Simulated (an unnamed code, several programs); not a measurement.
A 2-atom cell of CsAu (Pm-3m) from a materials database, relaxed with r2SCAN in the unnamed code (plane waves, PAW): it is cubic, Pm-3m (No. 221); conventional cell a = 4.277 Å, 39.11 Å³ an atom. Cs is surrounded by 8 Au at 3.70 Å; Au is surrounded by 8 Cs at 3.70 Å. The cell was then scaled with its shape and fractional coordinates held. Calculated for a static, non-magnetic cell.

```csv
V (Å³/atom),E (meV/atom)
36.763,6.71
37.937,1.52
39.110,0.00
41.457,5.61
```

(1) Pass a cubic E = c₀ + c₁u + c₂u² + c₃u³, with u = V − 38.817 Å³, through these points.

(2) Where is the minimum, and what bulk modulus follows?

(3) Predict the energy and the pressure at the withheld volume, 40.283 Å³.

## Answers

(1) c₀ = 0.07, c₁ = -0.572, c₂ = 1.172, c₃ = -0.0606 (meV and Å³).

(2) dE/du = 0 at u = +0.249, so V₀ = 39.07 Å³. B = V₀ d²E/dV² = 39.07 × (2c₂ + 6c₃u) = 39.07 × 2.253 = 88 meV/Å³, and 1 meV/Å³ is 0.16022 GPa: 14 GPa. A third-order Birch-Murnaghan fit to all five points gives 39.07 Å³ and 14 GPa.

(3) With u = +1.466: E ≈ 1.56 meV and P = −dE/dV ≈ -0.40 GPa. The run gives 1.53 meV and, from its stress, -0.39 GPa.

Run times: 5 of the runs behind this (r2SCAN single point; inputs of 2 atoms) took 2.5 to 2.6 s of wall time each (median 2.6 s), on 2 threads of Arm Neoverse V1. The hosts were shared with other jobs. The unnamed code was a development build.
